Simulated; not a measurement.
The system is Pb.

```
Pb
1.0
    -1.97966    1.97966    1.97966
     1.97966   -1.97966    1.97966
     1.97966    1.97966   -1.97966
Pb
1
Cartesian
  0.0000 0.0000 0.0000
```

This isn't the form of Pb at room conditions, which is fcc.

Base run:

```yaml
Program: an electronic-structure code
Functional: PBEsol
Potentials_or_basis: all-electron LAPW, scalar-relativistic
Cutoff: 163 eV
Density_cutoff: 651 eV
Basis_error_allowed: 0.001 eV/atom
k_mesh: 9 × 9 × 9
Occupations: fermi-dirac, width 0.05 eV
Spin: no spin polarisation
```

Its results: pressure -2.0 GPa.

Task: After a change of settings the same cell gave: pressure -0.6 GPa. Which change was it?
A. potentials or basis from all-electron LAPW, scalar-relativistic to all-electron LAPW, inner shells corrected to Dirac's equation
B. functional from PBEsol to LDA
C. potentials or basis from all-electron LAPW, scalar-relativistic to all-electron LAPW, non-relativistic
D. occupations from fermi-dirac, width 0.05 eV to gaussian, width 0.02 eV

Result: C.

Caveats: relativity is left out, which matters for the heavier elements (some runs).

Not every run made on this cell is shown here.

Cost: 9 timed runs behind this took 2.7 to 5.7 s of wall time each (median 4 s), on one thread of various Arm Neoverse and Intel Xeon processors. For example: LDA single point, 2.7 s; LDA band structure, 4.5 s. The times give a sense of scale, and aren't a controlled comparison. The hosts were shared with other jobs. The program was a development build.
